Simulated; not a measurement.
Runs of the program on YSi. Symmetry: Cmcm, No. 63, orthorhombic system. The conventional cell has a = 4.287 Å, b = 10.568 Å, c = 3.834 Å, α = 90.00°, β = 90.00°, γ = 90.00°. Around Y (site symmetry m2m) lie 7 Si at 2.96 to 3.13 Å. Si (site symmetry m2m) is surrounded by 2 Si at 2.49 Å. The cell is a database's computed one.

| task | level | spin | U | cell | k mesh | cutoff (eV) | points for each segment of the path | atoms under strain | hubbard projectors | double counting | gap on the mesh (eV) | pressure (GPa) | largest force (eV/Å) |
| --- | --- | --- | --- | --- | --- | --- | --- | --- | --- | --- | --- | --- | --- |
| band structure | r2SCAN | off | - | as given | 7 × 7 × 7 | 500 | 14 | - | - | - | none | (b) | 0.04 |
| elastic constants | LDA | off | - | as given | 6 × 6 × 6 | 420 | - | relaxed | - | - | none | -4.7 | - |
| band structure | PBE | SOC, no magnetisation | - | as given | 7 × 7 × 7 | 420 | 14 | - | - | - | none | 0.0 | 0.05 |
| band structure | r2SCAN+U | off | Y d U = 8 eV | as given | 7 × 7 × 7 | 500 | 14 | - | ortho-atomic (the default) | fll (the default) | none | (c) | 0.50 |
| single point | PBE | off | - | as given | 7 × 7 × 7 | 250 | - | - | - | - | none | 0.2 | 0.04 |
| single point | PBE | off | - | as given | 9 × 9 × 10 | 420 | - | - | - | - | none | 0.0 | 0.08 |
| band structure | PBEsol+U | off | Y d U = 6.2 eV | as given | 7 × 7 × 7 | 420 | 14 | - | ortho-atomic (the default) | fll (the default) | none | 5.9 | (a) |
| relaxation of cell and atoms | PBEsol | off | - | relaxed | 7 × 7 × 7 | 420 | - | - | - | - | - | 0.0 | - |

Alike in all rows: potentials or basis built-in PAW; smearing fermi-dirac 0.05 eV.

Problem. Fill in the values left out.

Solution. (a) 0.27; (b) 0.1; (c) 12.3.

Caveats: the PAW data sets come from PBE, with cores solved anew for the run's functional, which leaves a small shift of forces and pressure (some runs); U without spin polarisation on a metal has little footing (some runs); the U is typed as a test and isn't derived for this compound (some runs); the cell is more than 3 GPa from zero pressure, which shifts response properties (some runs); elastic constants of metals need much finer meshes, so these are rough (some runs); the cutoff lies under the one recommended for these potentials (some runs); the plane-wave basis is chosen anew once the cell has moved, so the energies of steps on either side of that aren't comparable (some runs).

A k mesh can miss the band edges, and rows without SOC leave out spin-orbit coupling on Y.

A gap of «none» marks a metal or a gap under the smearing width.

Wall-clock times with 4 atoms in the input: PBE single point (2 runs), 4.9 to 14 s each; PBEsol+U band structure, 24 s; r2SCAN+U band structure, 44 s; r2SCAN band structure, 45 s; PBEsol cell relaxation, 49 s; PBE band structure with spin-orbit coupling, 2 min; LDA elastic-constant run, 7.4 min. They ran on 2 threads of Intel Xeon at 2.5 GHz (Skylake/Cascade Lake). Launch command: `dft run input.yaml --threads 2 --pin off --max-ram 5120MiB --backend cpu --events-out ev --progress --plain --runs-dir out`. Each time covers all that its run computed. The hosts were shared, and the program was a development build.
